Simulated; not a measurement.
Wanted: the native input for a run.

| Property | Result |
| --- | --- |
| Task | band structure |
| Functional | r2SCAN |
| Potentials or basis | built-in PAW |
| Cutoff | 500 eV (not typed: the program's choice for these potentials) |
| k mesh | 6 × 6 × 6 |
| Occupations | fermi-dirac, width 0.05 eV |
| Spin | no spin polarisation |
| Path | [["G", "X", "M", "G", "R", "X"], ["M", "R"]] |
| Points for each segment of the path | 10 |

The system is IrO2.

```xyz
12
Lattice="4.9034 0.0000 0.0000 0.0000 4.9034 0.0000 0.0000 0.0000 4.9034" Properties=species:S:1:pos:R:3 pbc="T T T"
Ir    0.0000    0.0000    0.0000
Ir    0.0000    2.4517    2.4517
Ir    2.4517    0.0000    2.4517
Ir    2.4517    2.4517    0.0000
O     1.7155    1.7155    1.7155
O     3.1879    4.1672    0.7362
O     0.7362    3.1879    4.1672
O     4.1672    0.7362    3.1879
O     3.1879    3.1879    3.1879
O     1.7155    0.7362    4.1672
O     4.1672    1.7155    0.7362
O     0.7362    4.1672    1.7155
```

Measurements of this composition are mostly on another form, of space group No. 136.

One way to write it, as run:

input.yaml

```yaml
crystal:
  lattice:
    - [4.9033745779, 0.0, 0.0]
    - [0.0, 4.9033745779, 0.0]
    - [0.0, 0.0, 4.9033745779]
  atoms:
    - { symbol: Ir, position: [0.0, 0.0, 0.0] }
    - { symbol: Ir, position: [0.0, 0.5, 0.5] }
    - { symbol: Ir, position: [0.5, 0.0, 0.5] }
    - { symbol: Ir, position: [0.5, 0.5, 0.0] }
    - { symbol: O, position: [0.34986536, 0.34986536, 0.34986536] }
    - { symbol: O, position: [0.65013464, 0.84986536, 0.15013464] }
    - { symbol: O, position: [0.15013464, 0.65013464, 0.84986536] }
    - { symbol: O, position: [0.84986536, 0.15013464, 0.65013464] }
    - { symbol: O, position: [0.65013464, 0.65013464, 0.65013464] }
    - { symbol: O, position: [0.34986536, 0.15013464, 0.84986536] }
    - { symbol: O, position: [0.84986536, 0.34986536, 0.15013464] }
    - { symbol: O, position: [0.15013464, 0.84986536, 0.34986536] }
hamiltonian:
  xc: r2scan
  pseudopotentials: { kind: paw }
kpoints:
  mp_grid: { grid: [6, 6, 6] }
  band_path:
    path:
      - [[0.0, 0.0, 0.0], [0.0, 0.5, 0.0], [0.5, 0.5, 0.0], [0.0, 0.0, 0.0], [0.5, 0.5, 0.5], [0.0, 0.5, 0.0]]
      - [[0.5, 0.5, 0.0], [0.5, 0.5, 0.5]]
    npoints: 10
scf:
  occupations: { method: fermi_dirac, width: 0.05 }
  n_extra_bands: 30
output:
  forces: true
  stress: true
  eigenvalues: true
  fatbands: true
  write_density: true
  write_potential: true
  elf: true
  volumetric_format: npy
```

Potentials or basis: built-in PAW.

Command:

```sh
$ dft run input.yaml --threads 4 --pin off --max-ram 11264MiB --backend cpu --events-out ev --progress --plain --runs-dir out
```

Results of the run:

```yaml
Pressure: -4.6 GPa
Largest_force: 0.083 eV/Å
Band_gap_on_the_k_mesh: none (metal or under the smearing width)
```

Caveat: spin-orbit coupling is left out, which moves the levels of the heavy elements; the PAW data sets come from PBE, with cores solved anew for the run's functional, which leaves a small shift of forces and pressure.

Wall time 21 s on 4 threads of Arm Neoverse V2, with other jobs on the host, peak memory 0.97 GiB.
